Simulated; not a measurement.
Crystal: Sb2Au.

```
CELL_PARAMETERS angstrom
0.00000 3.32800 3.32800
3.32800 0.00000 3.32800
3.32800 3.32800 0.00000
ATOMIC_POSITIONS crystal
Au 0.00000 0.00000 0.00000
Sb 0.75000 0.75000 0.75000
Sb 0.25000 0.25000 0.25000
```

* Program: an electronic-structure code
* Task: relaxation of cell and atoms
* Functional: PBE
* Potentials or basis: built-in PAW
* Cutoff: 420 eV (not typed: the program's choice for these potentials)
* k mesh: 7 × 7 × 7
* Occupations: fermi-dirac, width 0.05 eV
* Spin: no spin polarisation

At the start: volume 24.57 Å³/atom.

**Question.** Where does the relaxation end?

**Answer.** It ends after 5 steps and the volume is 27.19 Å³/atom (+10.6 %); space group Fm-3m (No. 225, to 0.05 Å).

The path:
| step | energy change (eV) | largest force (eV/Å) | volume (Å³) |
| --- | --- | --- | --- |
| 1 | 0.0000 | 0.0000 | 73.72 |
| 2 | -0.1706 | 0.0000 | 85.03 |
| 3 | -0.2013 | 0.0000 | 82.17 |
| 4 | -0.2026 | 0.0000 | 81.56 |
| 5 | -0.2042 | 0.0000 | 81.56 |

Final structure:
```
Au Sb
1.0
     0.00000    3.44207    3.44207
     3.44207    0.00000    3.44207
     3.44207    3.44207    0.00000
Au Sb
1 2
Cartesian
  0.0000 0.0000 0.0000
  5.1631 5.1631 5.1631
  1.7210 1.7210 1.7210
```

Caveat: the plane-wave basis is chosen anew once the cell has moved, so the energies of steps on either side of that aren't comparable.

Run time: the PBE cell relaxation behind this (3 atoms in its input) took 6.7 s on 2 threads of Arm Neoverse V2, with a peak memory of 0.39 GiB. Command: `dft run input.yaml --threads 2 --pin off --max-ram 5632MiB --backend cpu --events-out ev --progress --plain --runs-dir out`. The host was shared, and the program was a development build.
